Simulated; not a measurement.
**139La nuclear quadrupole resonance in La2O3**

Cell: a computed structure from the Materials Project (it need not be an observed phase).

```cif
data_structure
_symmetry_space_group_name_H-M 'P 1'
_symmetry_Int_Tables_number 1
_cell_length_a 3.9308
_cell_length_b 3.9308
_cell_length_c 6.1120
_cell_angle_alpha 90.000
_cell_angle_beta 90.000
_cell_angle_gamma 120.000
_cell_volume 81.78
loop_
_atom_site_label
_atom_site_type_symbol
_atom_site_fract_x
_atom_site_fract_y
_atom_site_fract_z
_atom_site_occupancy
La1 La 0.66667 0.33333 0.75376 1
La2 La 0.33333 0.66667 0.24624 1
O3 O 0.66667 0.33333 0.35411 1
O4 O 0.33333 0.66667 0.64589 1
O5 O 0.00000 0.00000 0.00000 1
```

Sites (sets of like atoms) are named by element and the number of their first atom in this list.

Level of theory: DFT, r2SCAN, plane waves and PAW, scalar-relativistic, 500 eV cutoff, Γ-centred 7×7×4 k-points, Fermi–Dirac smearing 0.02 eV.

139La: I = 7/2, Q = 206.0 mb (year-2017 value). Static lattice, zero field.

Q: The simulated lines lie at 4.14, 8.28, 12.4 MHz. What are |C_Q|, η and |V_zz| at La?

A: For I = 7/2 and η = 0 the lines are |C_Q|/14 times 1, 2 and 3; η shifts the lowest up most. Here |C_Q| = 58.0 MHz, η = 0.00 and |V_zz| = 11.64 × 10²¹ V/m². The calculation gives V_zz positive; the lines don't show the sign. The site has 7 O at 2.36–2.72 Å.

An axis of threefold or higher order runs through La, so V_zz lies along it and η is zero.

Without spin–orbit coupling (the program notes it for La) the gradients can shift by some per cent, and by up to a factor of two, as the program warns.

The run took 18 s of wall time (18 s of CPU time) and 0.56 GiB at its peak, on 1 thread of Arm Neoverse V2 (aarch64; 28 cores open to the job, memory cap 3.0 GiB, no GPU), a shared host with a load of 0.7 a core.
